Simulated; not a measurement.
Crystal: ZrSe3.

```
CELL_PARAMETERS angstrom
5.41090 0.00000 0.00000
0.00000 3.74880 0.00000
-1.22942 0.00000 9.36363
ATOMIC_POSITIONS crystal
Zr 0.71500 0.75000 0.34400
Zr 0.28500 0.25000 0.65600
Se 0.11200 0.75000 0.83100
Se 0.88800 0.25000 0.16900
Se 0.54400 0.75000 0.82600
Se 0.45600 0.25000 0.17400
Se 0.23800 0.75000 0.44600
Se 0.76200 0.25000 0.55400
```

- Program: an electronic-structure code
- Task: relaxation of cell and atoms
- Functional: PBEsol
- Potentials or basis: built-in PAW
- Cutoff: 420 eV (not typed: the program's choice for these potentials)
- k mesh: 5 × 7 × 3
- Occupations: fermi-dirac, width 0.05 eV
- Spin: no spin polarisation

At the start: volume 23.74 Å³/atom.

**Question.** How do energy, volume and symmetry change on relaxing?

**Answer.** It ends after 5 steps and the volume is 23.44 Å³/atom (-1.3 %); space group P2_1/m (No. 11, to 0.05 Å).

The path:
```csv
step,energy change (eV),largest force (eV/Å),volume (Å³)
1,0.0000,0.2733,189.94
2,-0.0245,0.0793,187.46
3,-0.0272,0.0285,187.51
4,-0.0276,0.0058,187.54
5,-0.0273,0.0058,187.54
```

Final structure:
```xyz
8
Lattice="5.3338 0.0000 0.0011 0.0000 3.7250 0.0000 -1.2100 0.0000 9.4391" Properties=species:S:1:pos:R:3 pbc="T T T"
Zr    3.3959    2.7937    3.2419
Zr    0.7279    0.9312    6.1983
Se   -0.4432    2.7937    7.8255
Se    4.5670    0.9312    1.6147
Se    1.9343    2.7937    7.7784
Se    2.1895    0.9312    1.6617
Se    0.7266    2.7937    4.2066
Se    3.3972    0.9312    5.2336
```

Caveat: the plane-wave basis is chosen anew once the cell has moved, so the energies of steps on either side of that aren't comparable; this functional lacks dispersion, which binds the layers, so the pressure and a relaxed spacing across them are unreliable; the PAW data sets come from PBE, with cores solved anew for the run's functional, which leaves a small shift of forces and pressure.

The PBEsol cell relaxation behind this (8 atoms in its input) took 23 s of wall time on 4 threads of Intel Xeon 6975P-C (Granite Rapids), with a peak memory of 0.87 GiB. Command: `dft run input.yaml --threads 4 --pin off --max-ram 11264MiB --backend cpu --events-out ev --progress --plain --runs-dir out`. The host was shared, and the program was a development build.
